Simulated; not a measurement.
The system is Cu2Se (Berzelianite).

```
Se Cu
1.0
     0.00000    2.92000    2.92000
     2.92000    0.00000    2.92000
     2.92000    2.92000    0.00000
Se Cu
1 2
Direct
  0.00000 0.00000 0.00000
  0.50000 0.50000 0.50000
  0.75000 0.75000 0.75000
```

- Program: an electronic-structure code
- Task: single point
- Functional: PBE
- Potentials or basis: all-electron LAPW, scalar-relativistic
- Cutoff: 302 eV (chosen from the basis error)
- Basis error allowed: 0.001 eV/atom
- k mesh: 8 × 8 × 8
- Occupations: fermi-dirac, width 0.05 eV
- Spin: no spin polarisation

On this cell: pressure -1.6 GPa; largest force zero by symmetry; band gap on the k mesh none (metal or under the smearing width).

The same run follows on a disturbed copy (atoms moved at random, drawn with an rms of 0.05 Å):

```
Se Cu
1.0
     0.00000    2.92000    2.92000
     2.92000    0.00000    2.92000
     2.92000    2.92000    0.00000
Se Cu
1 2
Direct
  0.99452 0.00529 0.00032
  0.49788 0.50486 0.50589
  0.76971 0.73837 0.75024
```

Problem. What changes?

Solution. The energy (extrapolated to zero smearing) moves by +4.7 meV/atom; pressure -1.3 GPa; largest force 0.339 eV/Å; band gap on the k mesh none (metal or under the smearing width).

Forces in eV/Å, atoms in the order of the input:
```
Se  -0.087  0.105  0.006
Cu  -0.141  0.134  0.072
Cu   0.228 -0.239 -0.078
```

Stress tensor (GPa, compression positive):
```
-1.37 -0.25 -0.12
-0.25 -1.38  0.50
-0.12  0.50 -1.27
```

Caveats: the run has no spin polarisation.

Timing: of two timed runs behind this (PBE single point; inputs of 3 atoms), the shorter needed 19 s of wall time and the longer 2.7 min, on 2 threads of Arm Neoverse V1. Launch command: `dft run input.yaml --threads 2 --pin off --max-ram 5120MiB --backend cpu --events-out ev --progress --plain --runs-dir out`. The hosts were shared, and the program was a development build.
